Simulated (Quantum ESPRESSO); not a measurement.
Wanted: the native input for a Quantum ESPRESSO 7.5 run.

| Quantity | Value |
| --- | --- |
| Task | band structure |
| Functional | B86bPBE |
| Potentials or basis | PseudoDojo 0.4.1 SR PBE standard |
| Cutoff | 898 eV |
| Density cutoff | 3592 eV |
| k mesh | 8 × 8 × 8 |
| Occupations | fermi-dirac, width 0.05 eV |
| Spin | no spin polarisation |
| Mixing beta | 0.5 |
| Most SCF iterations | 120 |
| SCF threshold | 4e-10 Ry |

Crystal: HgS.

```xyz
2
Lattice="0.0000 2.9259 2.9259 2.9259 0.0000 2.9259 2.9259 2.9259 0.0000" Properties=species:S:1:pos:R:3 pbc="T T T"
Hg    0.0000    0.0000    0.0000
S     4.3888    4.3888    4.3888
```

Measurements of this composition are mostly on another form, of space group No. 152.

One way to write it, as run:

pw.in

```
&CONTROL
  calculation = 'scf'
  prefix = 'pwscf'
  outdir = './tmp'
  pseudo_dir = './pseudo'
  tprnfor = .true.
  tstress = .true.
  disk_io = 'low'
/
&SYSTEM
  ibrav = 0
  nat = 2
  ntyp = 2
  ecutwfc = 66
  nbnd = 20
  input_dft = 'b86bpbe'
  occupations = 'smearing'
  smearing = 'fd'
  degauss = 0.00367493
/
&ELECTRONS
  conv_thr = 4d-10
  electron_maxstep = 120
  mixing_beta = 0.5
/
ATOMIC_SPECIES
Hg   200.5920 Hg.upf
S     32.0600 S.upf
CELL_PARAMETERS bohr
   0.0000000000    5.5290551817    5.5290551817
   5.5290551817    0.0000000000    5.5290551817
   5.5290551817    5.5290551817    0.0000000000
ATOMIC_POSITIONS bohr
Hg     0.0000000000    0.0000000000    0.0000000000
S      8.2935827726    8.2935827726    8.2935827726
K_POINTS automatic
8 8 8 0 0 0
```

pp_density.in

```
&INPUTPP
  prefix = 'pwscf'
  outdir = './tmp'
  filplot = 'density.dat'
  plot_num = 0
/
&PLOT
  nfile = 1
  filepp(1) = 'density.dat'
  iflag = 3
  output_format = 6
  fileout = 'density.cube'
/
```

pp_potential.in

```
&INPUTPP
  prefix = 'pwscf'
  outdir = './tmp'
  filplot = 'potential.dat'
  plot_num = 11
/
&PLOT
  nfile = 1
  filepp(1) = 'potential.dat'
  iflag = 3
  output_format = 6
  fileout = 'potential.cube'
/
```

pp_elf.in

```
&INPUTPP
  prefix = 'pwscf'
  outdir = './tmp'
  filplot = 'elf.dat'
  plot_num = 8
/
&PLOT
  nfile = 1
  filepp(1) = 'elf.dat'
  iflag = 3
  output_format = 6
  fileout = 'elf.cube'
/
```

bands.in

```
&CONTROL
  calculation = 'bands'
  prefix = 'pwscf'
  outdir = './tmp'
  pseudo_dir = './pseudo'
  disk_io = 'low'
  verbosity = 'high'
/
&SYSTEM
  ibrav = 0
  nat = 2
  ntyp = 2
  ecutwfc = 66
  nbnd = 20
  input_dft = 'b86bpbe'
  occupations = 'smearing'
  smearing = 'fd'
  degauss = 0.00367493
/
&ELECTRONS
  conv_thr = 1d-08
  electron_maxstep = 120
  mixing_beta = 0.5
  diago_full_acc = .true.
/
ATOMIC_SPECIES
Hg   200.5920 Hg.upf
S     32.0600 S.upf
CELL_PARAMETERS bohr
   0.0000000000    5.5290551817    5.5290551817
   5.5290551817    0.0000000000    5.5290551817
   5.5290551817    5.5290551817    0.0000000000
ATOMIC_POSITIONS bohr
Hg     0.0000000000    0.0000000000    0.0000000000
S      8.2935827726    8.2935827726    8.2935827726
K_POINTS crystal
60
 0.0000000000  0.0000000000  0.0000000000 1
 0.0625000000  0.0000000000  0.0625000000 1
 0.1250000000  0.0000000000  0.1250000000 1
 0.1875000000  0.0000000000  0.1875000000 1
 0.2500000000  0.0000000000  0.2500000000 1
 0.3125000000  0.0000000000  0.3125000000 1
 0.3750000000  0.0000000000  0.3750000000 1
 0.4375000000  0.0000000000  0.4375000000 1
 0.5000000000  0.0000000000  0.5000000000 1
 0.5000000000  0.0625000000  0.5625000000 1
 0.5000000000  0.1250000000  0.6250000000 1
 0.5000000000  0.1875000000  0.6875000000 1
 0.5000000000  0.2500000000  0.7500000000 1
 0.4375000000  0.3125000000  0.7500000000 1
 0.3750000000  0.3750000000  0.7500000000 1
 0.3375000000  0.3375000000  0.6750000000 1
 0.3000000000  0.3000000000  0.6000000000 1
 0.2625000000  0.2625000000  0.5250000000 1
 0.2250000000  0.2250000000  0.4500000000 1
 0.1875000000  0.1875000000  0.3750000000 1
 0.1500000000  0.1500000000  0.3000000000 1
 0.1125000000  0.1125000000  0.2250000000 1
 0.0750000000  0.0750000000  0.1500000000 1
 0.0375000000  0.0375000000  0.0750000000 1
 0.0000000000  0.0000000000  0.0000000000 1
 0.0625000000  0.0625000000  0.0625000000 1
 0.1250000000  0.1250000000  0.1250000000 1
 0.1875000000  0.1875000000  0.1875000000 1
 0.2500000000  0.2500000000  0.2500000000 1
 0.3125000000  0.3125000000  0.3125000000 1
 0.3750000000  0.3750000000  0.3750000000 1
 0.4375000000  0.4375000000  0.4375000000 1
 0.5000000000  0.5000000000  0.5000000000 1
 0.5250000000  0.4500000000  0.5250000000 1
 0.5500000000  0.4000000000  0.5500000000 1
 0.5750000000  0.3500000000  0.5750000000 1
 0.6000000000  0.3000000000  0.6000000000 1
 0.6250000000  0.2500000000  0.6250000000 1
 0.5833333333  0.2500000000  0.6666666667 1
 0.5416666667  0.2500000000  0.7083333333 1
 0.5000000000  0.2500000000  0.7500000000 1
 0.5000000000  0.2857142857  0.7142857143 1
 0.5000000000  0.3214285714  0.6785714286 1
 0.5000000000  0.3571428571  0.6428571429 1
 0.5000000000  0.3928571429  0.6071428571 1
 0.5000000000  0.4285714286  0.5714285714 1
 0.5000000000  0.4642857143  0.5357142857 1
 0.5000000000  0.5000000000  0.5000000000 1
 0.4821428571  0.4821428571  0.5357142857 1
 0.4642857143  0.4642857143  0.5714285714 1
 0.4464285714  0.4464285714  0.6071428571 1
 0.4285714286  0.4285714286  0.6428571429 1
 0.4107142857  0.4107142857  0.6785714286 1
 0.3928571429  0.3928571429  0.7142857143 1
 0.3750000000  0.3750000000  0.7500000000 1
 0.6250000000  0.2500000000  0.6250000000 1
 0.5937500000  0.1875000000  0.5937500000 1
 0.5625000000  0.1250000000  0.5625000000 1
 0.5312500000  0.0625000000  0.5312500000 1
 0.5000000000  0.0000000000  0.5000000000 1
```

Potentials or basis: PseudoDojo 0.4.1 SR PBE standard.

Launch:

```console
$ OMP_NUM_THREADS=1 pw.x -in pw.in > pw.out
$ OMP_NUM_THREADS=1 pp.x -in pp_density.in > pp_density.out
$ OMP_NUM_THREADS=1 pp.x -in pp_potential.in > pp_potential.out
$ OMP_NUM_THREADS=1 pp.x -in pp_elf.in > pp_elf.out
$ OMP_NUM_THREADS=1 pw.x -in bands.in > bands.out
```

It gave:

```
Pressure               : 4.7 GPa
Band gap on the k mesh : none (metal or under the smearing width)
```

Caveat: the potentials were made for another functional, which shifts forces and pressure; spin-orbit coupling is left out, which moves the levels of the heavy elements.

Run time: 67 s on 1 thread of AMD EPYC 7B13 (Zen 3), on a shared host, peak memory 0.1 GiB.
